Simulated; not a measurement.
Level of theory: DFT PBE, scalar-relativistic, plane waves, PAW. Settings: cutoff 420 eV, Γ-centred meshes spaced at most about 0.3 Å⁻¹, and about 0.25 Å⁻¹ or finer for metals (2π included), Gaussian smearing. No spin polarisation.

Temperature and zero-point effects are left out.

Two forms of BiBr3 were relaxed alike.

A.

```
Bi Br
1.0
     4.77006    0.00000    0.00000
     0.00000    4.77006    0.00000
     0.00000    0.00000    4.77006
Bi Br
1 3
Direct
  0.00000 0.00000 0.00000
  0.00000 0.50000 0.50000
  0.50000 0.00000 0.50000
  0.50000 0.50000 0.00000
```

B.

```
Bi Br
1.0
     7.27629    0.00000    0.00000
     0.00000    7.27629    0.00000
     0.00000    0.00000    4.70721
Bi Br
2 6
Direct
  0.00000 0.50000 0.00000
  0.50000 0.00000 0.00000
  0.16740 0.66740 0.50000
  0.83260 0.33260 0.50000
  0.33260 0.16740 0.50000
  0.66740 0.83260 0.50000
  0.50000 0.50000 0.00000
  0.00000 0.00000 0.00000
```

Question: Which is lower in energy, and by how much?

Answer: B is lower, by 285 meV/atom. A has space group Pm-3m (No. 221), 27.1 Å³/atom and no gap on its mesh; B has space group P4/mbm (No. 127), 31.2 Å³/atom and no gap. Counting Br atoms around Bi (those within 1.25 times the shortest such distance or 1.15 times the sum of covalent radii; a plus sign parts nearer from farther groups; the shortest distance is added where it is long for a bond), A has Bi 12 from 3.4 Å and B has Bi 4+4. In A, Bi is surrounded by 12 Br at 3.37 Å; Br is surrounded by 4 Bi at 3.37 Å and 8 Br at 3.37 Å. In B, Bi has 4 Br at 2.92 Å and 4 Br at 3.64 Å; Br on a site of symmetry m2m is surrounded by 2 Bi at 2.92 Å and 5 Br at 3.45–3.59 Å; Br on a site of symmetry 4/m has 8 Br at 3.59 Å and 4 Bi at 3.64 Å. Both come from invented guesses. The lowest form computed isn't among them: it has space group C2/m (No. 12), 43.4 Å³/atom, is reached from a cell as deposited in COD and lies 0.47 eV/atom below the best shown.

Weakly bound directions are ill-defined at this level, which has no dispersion term (P4/mbm), and this can change margins and order among such cells. These runs have no spin–orbit coupling, which can matter for Bi. The zero gap of Pm-3m, P4/mbm may come from the functional, which often closes small gaps. Cells relaxed within their symmetry can be saddle points. Some types were kept out of the candidates beforehand, so the set may lack a known form.
